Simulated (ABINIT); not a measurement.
Set up this calculation in ABINIT 10.8.3 (patched build), as the native input.

```
Task                                            : band structure
Functional                                      : BP86
Potentials or basis                             : JTH PAW PBE v2.0
Cutoff                                          : 544 eV
k mesh                                          : 10 × 10 × 10
Occupations                                     : fermi-dirac, width 0.05 eV
Spin                                            : spin-orbit coupling, no magnetisation
Fine-grid cutoff                                : 1088.46 eV
Exchange and correlation inside the PAW spheres : full angular mesh (pawxcdev 0, this build's default; the released program takes 1)
```

The system is TaC.

```
CELL_PARAMETERS angstrom
0.00000 2.22300 2.22300
2.22300 0.00000 2.22300
2.22300 2.22300 0.00000
ATOMIC_POSITIONS crystal
Ta 0.00000 0.00000 0.00000
C 0.50000 0.50000 0.50000
```

One way to write it, as run:

run.abi

```
# Datasets: ground state, then fixed potential
ndtset 2

# Pseudopotentials
pp_dirpath "./"
pseudos "Ta.GGA_PBE-JTH.xml, C.GGA_PBE-JTH.xml"

# Structure
acell 3.1437967492 3.1437967492 3.1437967492 Angstrom
rprim
     0.0000000000     0.7071067812     0.7071067812
     0.7071067812     0.0000000000     0.7071067812
     0.7071067812     0.7071067812     0.0000000000
ntypat 2
znucl 73 6
natom 2
typat 1 2
xred
     0.0000000000     0.0000000000     0.0000000000
     0.5000000000     0.5000000000     0.5000000000

# Plane-wave basis
ecut 20.0
pawecutdg 40.0

# Exchange and correlation
ixc -106132

# Bands and occupations
occopt 3
tsmear 0.00183747

# Spin
nspinor 2
nspden 1
pawspnorb 1

# SCF cycle
nstep 100

# Output
iomode 3
prtwf 0
prteig 0
prtebands 0
prtden1 1

# Dataset 1
kptopt1 4
ngkpt1 10 10 10
nshiftk1 1
shiftk1 0.0 0.0 0.0
nband1 26
tolvrs1 1.0e-9

# Dataset 2: bands along G-X-W-K-G-L-U-W-L-K
iscf2 -2
getden2 1
nband2 34
nbdbuf2 2
tolwfr2 1.0e-12
kptopt2 -9
ndivsm2 8
prteig2 1
kptbounds2
     0.0000000000     0.0000000000     0.0000000000
     0.5000000000     0.0000000000     0.5000000000
     0.5000000000     0.2500000000     0.7500000000
     0.3750000000     0.3750000000     0.7500000000
     0.0000000000     0.0000000000     0.0000000000
     0.5000000000     0.5000000000     0.5000000000
     0.6250000000     0.2500000000     0.6250000000
     0.5000000000     0.2500000000     0.7500000000
     0.5000000000     0.5000000000     0.5000000000
     0.3750000000     0.3750000000     0.7500000000
```

Potentials or basis: JTH PAW PBE v2.0.

Run with:

```sh
$ abinit run.abi > log 2>&1
```

Results of the run:

- Pressure: 8.2 GPa
- Band gap on the k mesh: none (metal or under the smearing width)
- Valence electrons inside the program's atomic spheres: Ta 10.73; C 2.51

Caveat: the PAW data sets were made with another functional, which shifts forces and pressure a little.

Wall time 3.5 min on 1 thread of Arm Neoverse V1, on a shared host, peak memory 0.18 GiB.
